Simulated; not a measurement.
**Straining SnSb**

Level of theory: DFT PBEsol, scalar-relativistic, plane waves, PAW. Run with 420 eV cutoff, 10×10×8 k-mesh, Gaussian smearing of 0.10 eV, no spin polarisation.

Reference structure (relaxed):

```
CELL_PARAMETERS angstrom
3.04360 3.04360 0.00000
-3.04360 3.04360 0.00000
0.00000 0.00000 6.08720
ATOMIC_POSITIONS crystal
Sn 0.00000 0.00000 0.00000
Sn 0.50000 0.50000 0.50000
Sb 0.50000 0.50000 0.00000
Sb 0.00000 0.00000 0.50000
```

Deformation: all cell vectors scaled alike, the atoms relaxed, all within the symmetry that the strain leaves. Energies are extrapolated to zero smearing. Stress is positive in compression, on the Cartesian axes of the cell above.

Strains computed: -6.0, -4.0, -2.0, +2.0, +4.0, +6.0 %.

(1) At which strain does the energy stand 17.1 meV/atom over the relaxed crystal with σxx = -3.02, σyy = -3.02, σzz = -3.04 GPa?

Results:

(1) +2.0 %.

Run times: 7 of the runs behind this (PBEsol single point; inputs of 4 atoms) took 23 to 34 s of wall time each (median 28 s), on one thread (processor not recorded). The program was a development build.
